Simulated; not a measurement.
Space group Cmc2_1 (No. 36). a = 9.757 Å, b = 5.611 Å, c = 5.207 Å, α = 90.00°, β = 90.00°, γ = 90.00°
```csv
atom,site,symmetry,x,y,z
Al,8b,1,0.6715,0.6635,0.4917
In,4a,m..,0.0000,0.6778,0.4872
N,8b,1,0.6844,0.6490,0.8562
N,4a,m..,0.0000,0.7000,0.9050
```

Equation of state of this Al2InN3 structure (not necessarily the ground state), with shape and atoms relaxed at each volume where symmetry leaves them free. Theory: DFT PBEsol, scalar-relativistic, plane waves, PAW.

Plane waves to 420 eV, a k mesh through Γ of 6×6×6 on the computed 12-atom cell and Gaussian smearing (0.02 eV); no spin polarisation.

```
V (Å³/atom) E − E(largest V) (meV/atom) P (GPa) gap on mesh (eV)
     10.453                        61.96    29.50              2.96
     10.810                         6.77    20.35              2.77
     11.166                       -29.56    12.51              2.59
     11.522                       -49.71     5.78              2.42
     11.879                       -56.01     0.01              2.25
     12.235                       -50.39    -4.94              2.08
     12.591                       -34.53    -9.20              1.92
     13.067                         0.00   -13.93              1.72
```

Fit a third-order Birch–Murnaghan equation to E(V).

V0 = 11.88 Å³/atom, B0 = 178 GPa, B0' = 4.1.

The gaps are read on the mesh, which can miss the band edges, so they can be too wide.

Wall-clock times with 12 atoms in the input, where recorded: PBEsol cell relaxation, 62 s on 4 threads of Intel Xeon at 2.7 GHz; PBEsol fixed-volume relaxation (7 runs), 1.9 to 2.5 min each on 2 threads of Intel Xeon at 2.5 GHz (Skylake/Cascade Lake). The times give a sense of scale, and aren't a controlled comparison. The hosts were shared with other jobs. The program was a development build.
